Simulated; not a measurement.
ZrAl₃, settings compared

Input:

```yaml
crystal:
  lattice:
    - [0.0, 4.060947, 0.0]
    - [4.060947, 0.0, 0.0]
    - [2.030474, 2.030474, -8.774704]
  atoms:
    - { symbol: Al, position: [0.5, 0.0, 0.0] }
    - { symbol: Al, position: [0.0, 0.5, 0.0] }
    - { symbol: Al, position: [0.75, 0.25, 0.5] }
    - { symbol: Al, position: [0.25, 0.75, 0.5] }
    - { symbol: Al, position: [0.37498, 0.37498, 0.25004] }
    - { symbol: Al, position: [0.62502, 0.62502, 0.74996] }
    - { symbol: Zr, position: [0.11886, 0.11886, 0.76228] }
    - { symbol: Zr, position: [0.88114, 0.88114, 0.23772] }
  symmetry: { tolerance: 0.0003 }
kpoints:
  mp_grid: { grid: [5, 5, 5], shift: [0, 0, 0] }
magnetization:
  spin_polarized: false
scf:
  occupations: { method: fermi_dirac }
hamiltonian:
  pseudopotentials: { kind: paw }
  xc: pbe
basis:
  ecutwfc: 420
output:
  forces: true
  stress: true
  eigenvalues: true
  write_density: true
  write_potential: true
  elf: true
  volumetric_format: npy
relax:
  max_steps: 40
  cell: {}
```

Run with:

```bash
dft run input.yaml --threads 1 --pin off --max-ram 2560MiB --backend cpu --events-out ev --progress --plain --runs-dir out
```

Origin of the cell: a database entry, scaled a little.

The smearing width isn't typed, so it takes its default of 0.1 eV.

Output of this run (shortened):

```
Pseudopotentials: kind: paw
Pseudopotential: Al, paw, valence charge 3, recommended cutoff 420 eV (normal), Al.paw
Pseudopotential: Zr, paw, valence charge 12, recommended cutoff 420 eV (normal), Zr.paw
Functional definition: PBE
  exchange = pbe_x(kappa = kappa, mu = beta*pi^2/3)
  correlation = pbe_c(beta = beta)
Crystal: 8 atoms, lattice volume = 144.706 Å³
Basis set: ecut = 420 eV, 2841 PW (Γ), exchange–correlation on 60×60×128 points (8 copies of the dense FFT grid, shifted against one another)
Bands: 29, of which v1, the nominal top of the filled ones, is band 21 counted from 1 (20 counted from 0)
Symmetry: 16 space group operations
Space group: I4/mmm (ITA 139), of the structure as read, at distance tolerance 1.6e-3 Å
k-points: 18 of 125
[… 4 lines left out …]
Initial density: superposition of atomic densities (neutral atoms: chi_scale 0, normalization atom), corrected by the library's trained network
Functional: x = pbe(κ = 0.804, μ = 0.219515), c = pbe(β = 0.066725)
SCF iter   1: F=—  HF=-11596.570102 eV  Δρ=1.65e-3  dr2=5.85e-3
SCF iter   2: F=—  HF=-11596.570043 eV  Δρ=9.98e-4  dr2=2.04e-3
SCF iter   3: F=—  HF=-11596.569804 eV  Δρ=1.80e-4  dr2=1.15e-4
SCF iter   4: F=—  HF=-11596.569778 eV  Δρ=5.82e-5  dr2=6.38e-6
SCF iter   5: F=—  HF=-11596.569831 eV  Δρ=1.00e-5  dr2=1.62e-7
SCF iter   6: F=-11596.569831 eV  HF=-11596.569831 eV  Δρ=1.75e-6  dr2=5.23e-9
relax step   1: F+E_penalty+E_count = -11596.569831 eV  Δ(F+E_penalty+E_count) = +0.000e0 eV  max|allowed force component| = 4.600e-2 eV/Å  Δτ_max = 0.0000 Å  P = -3.364 GPa  Ω = 144.706 Å³ […]
relax step   2: F+E_penalty+E_count = -11596.524710 eV  Δ(F+E_penalty+E_count) = +4.512e-2 eV  max|allowed force component| = 1.343e-1 eV/Å  Δτ_max = 0.0078 Å  P = +5.166 GPa  Ω = 133.431 Å³ […]
relax step   3: F+E_penalty+E_count = -11596.625288 eV  Δ(F+E_penalty+E_count) = -5.546e-2 eV  max|allowed force component| = 7.081e-2 eV/Å  Δτ_max = 0.0084 Å  P = -0.200 GPa  Ω = 140.014 Å³ […]
relax step   4: F+E_penalty+E_count = -11596.625298 eV  Δ(F+E_penalty+E_count) = -9.901e-6 eV  max|allowed force component| = 1.018e-1 eV/Å  Δτ_max = 0.0137 Å  P = +0.060 GPa  Ω = 139.602 Å³ […]
relax step   5: F+E_penalty+E_count = -11596.626207 eV  Δ(F+E_penalty+E_count) = -9.185e-4 eV  max|allowed force component| = 7.082e-3 eV/Å  Δτ_max = 0.0053 Å  P = -0.020 GPa  Ω = 139.740 Å³ […]
relax step   6: F+E_penalty+E_count = -11596.626246 eV  Δ(F+E_penalty+E_count) = -3.858e-5 eV  max|allowed force component| = 6.224e-4 eV/Å  Δτ_max = 0.0021 Å  P = +0.001 GPa  Ω = 139.705 Å³ […]
relax step   7: F+E_penalty+E_count = -11596.625031 eV  Δ(F+E_penalty+E_count) = +1.215e-3 eV  max|allowed force component| = 6.111e-4 eV/Å  Δτ_max = 0.0000 Å  P = -0.013 GPa  Ω = 139.705 Å³  stress off target by 2.32e-2 GPa […]
SCF 7 converged in 5 iterations: F = -11596.625031 eV  dr2 = 4.21e-12
basis re-selected at this cell: Δ(F+E_penalty+E_count) = +1.215e-3 eV, ΔP = -0.014 GPa vs the last step (what re-selecting the basis moved, of the pressure what is left beyond the Pulay corre […]
SCF converged after 5 iterations
Free energy (F): -11596.625031 eV
Harris-Foulkes:  -11596.625031 eV  (|F-HF|=3.64e-12)
Internal energy: -11596.563530 eV  (E = F + TS)
E sigma→0 (E₀):  -11596.594280 eV
Entropy (-TS):   -0.061501 eV (-7.688 meV/atom)
Fermi energy:    10.263222 eV
--- Per-component energies (eV) ---
  E_band       = -180.188309
  E_kinetic    = 807.283651
  E_local      = -1749.776700  (includes V_loc(G=0)·N_el)
  E_nonlocal   = 223.015364
  E_hartree    = 640.981892
  E_xc         = -564.046837
  E_vxc        = -558.825032  (∫ρ·V_xc dr)
  E_paw        = -8713.322290  (= ΣΔE_a)
  E_vpaw       = -183.849441  (= ΣTr[D̂ρ^β])
  E_aug_tail   = 0.000037  (compensation charges beyond the density's cutoff)
  E_ewald      = -2240.698648
  E_smearing   = -0.061501  (= −TS)
  Σ components = -11596.625031   (vs F -11596.625031, Δ=0.00e0)
--- Forces (eV/Å), atoms counted from 1 ---
  atom   1  Al     0.000000     0.000000     0.000000
  atom   2  Al    -0.000000    -0.000000     0.000000
  atom   3  Al     0.000000     0.000000    -0.000000
  atom   4  Al    -0.000000    -0.000000     0.000000
  atom   5  Al     0.000000     0.000000    -0.000029
  atom   6  Al    -0.000000    -0.000000     0.000029
  atom   7  Zr     0.000000     0.000000    -0.000611
  atom   8  Zr    -0.000000    -0.000000     0.000611
  max |Σ_I F_I| component: 2.76e-17 eV/Å
--- Stress (GPa, compression-positive) ---
       -0.007575       0.000000       0.000000
        0.000000      -0.007575       0.000000
        0.000000       0.000000      -0.023195
  P = ⅓ Tr σ = -0.0128 GPa (-0.128 kbar)
--- Relaxed structure (6 steps of the walk, 4 accepted, 1 SCFs on fresh bases) ---
  F+E_penalty+E_count = -11596.625031 eV   max|allowed force component| = 6.111e-4 eV/Å   (the final SCF, on the basis selected at the relaxed cell)
  cell:  # Å, volume = 139.7050 Å³
    - [-1.631e-15, 4.019702, 1.145e-7]
    - [4.019702, -1.631e-15, 1.145e-7]
    - [2.009851, 2.009851, -8.646183]
  atoms:
    - { symbol: Al, position: [0.5, 0.0, 0.0] }
    - { symbol: Al, position: [0.0, 0.5, 0.0] }
    - { symbol: Al, position: [0.75, 0.250000, 0.5] }
    - { symbol: Al, position: [0.250000, 0.75, 0.5] }
    - { symbol: Al, position: [0.374548, 0.374548, 0.250904] }
    - { symbol: Al, position: [0.625452, 0.625452, 0.749096] }
    - { symbol: Zr, position: [0.118702, 0.118702, 0.762596] }
    - { symbol: Zr, position: [0.881298, 0.881298, 0.237404] }
```

The same input was run again with these changes:

1. `scf.mixing.preconditioner` default → kerker_dos
2. `crystal.symmetry` { tolerance: 0.0003 } → { detect: false }; `scf.eigensolver.kind` default → davidson
3. `kpoints.mp_grid.shift` [0, 0, 0] → [0.5, 0.5, 0.5]
4. `basis.ecutrho_ratio` default → 0; `scf.max_iter` default → 60

```json
{"run": "base", "end": "converged", "SCF iterations": "40", "volume (Å³/atom)": "17.46", "max force component (eV/Å)": "0.001", "moment (μB)": "–", "ΔE(σ→0) (meV/atom)": "0"}
{"run": "1", "end": "converged", "SCF iterations": "41", "volume (Å³/atom)": "17.46", "max force component (eV/Å)": "0.001", "moment (μB)": "–", "ΔE(σ→0) (meV/atom)": "0.00"}
{"run": "2", "end": "converged", "SCF iterations": "40", "volume (Å³/atom)": "17.46", "max force component (eV/Å)": "0.001", "moment (μB)": "–", "ΔE(σ→0) (meV/atom)": "0.00"}
{"run": "3", "end": "converged", "SCF iterations": "34", "volume (Å³/atom)": "17.48", "max force component (eV/Å)": "0.007", "moment (μB)": "–", "ΔE(σ→0) (meV/atom)": "-1.22"}
{"run": "4", "end": "input refused", "SCF iterations": "0", "volume (Å³/atom)": "–", "max force component (eV/Å)": "–", "moment (μB)": "–", "ΔE(σ→0) (meV/atom)": "–"}
```

Energies are compared only where functional, datasets, charge and starting cell are the same.

Caveats of the base run: no moments, though an odd count or open d shells may carry them; the k mesh is coarse if the cell is a metal; the relaxation held the start's symmetry, so the end may be a saddle point.

Run 2: the displaced walk ended near the symmetry of the start; the program displaced the start to leave a saddle point.
Run 3: the k mesh keeps only part of the crystal's symmetry.

The base run took 28 s on 1 thread of Intel(R) Xeon(R) Platinum 8375C CPU @ 2.90GHz (Ice Lake), with other jobs on the host, peak memory 0.48 GiB, from the program's own first density.
